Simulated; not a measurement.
## Two-dimensional strain map in WO$_{3}$

All numbers below come from DFT PBE, scalar-relativistic, plane waves, PAW. Settings: plane waves to 420 eV, k-mesh 8×8×8 (Γ-centred), Gaussian smearing 0.05 eV. Spin–orbit coupling is left out, which can shift energies with elements as heavy as these. No spin polarisation. Energies are free energies at this smearing, counted from the undisturbed cell; pressure is positive in compression.

The starting cell (as given, not relaxed at this level; it stands at 3.8 GPa; this form isn't the usual structure):

```
CELL_PARAMETERS angstrom
3.80620 0.00000 0.00000
0.00000 3.80620 0.00000
0.00000 0.00000 3.80620
ATOMIC_POSITIONS crystal
W 0.00000 0.00000 0.00000
O 0.00000 0.00000 0.50000
O 0.00000 0.50000 0.00000
O 0.50000 0.00000 0.00000
```

The cell is strained by p along both x and y and by q along z, fractional coordinates fixed. Points are written (p, q).

Energy above the undisturbed cell in meV/atom (a dash: not computed):

```csv
p \ q,-0.030,-0.015,0.000,0.015,0.030
-0.030,125.0,94.7,?,76.8,85.2
-0.015,?,–,?,–,33.4
0.000,37.7,11.5,0.0,?,12.9
0.015,37.1,–,–,–,–
0.030,59.8,–,29.1,–,48.4
```

Question: Fill in the withheld energies.

Answer: (-0.030, 0.000): 79.4; (-0.015, -0.030): 65.5; (-0.015, 0.000): 24.0; (0.000, 0.015): 1.1.

Cost: 17 of the runs behind this (PBE single point; inputs of 4 atoms) took 2.4 to 5.8 s of wall time each (median 4.9 s), on one thread (processor not recorded). Launch command: `dft run input.yaml --threads 1 --pin off --max-ram 1228MiB --backend cpu --events-out ev --progress --plain --runs-dir out`. The program was a development build.
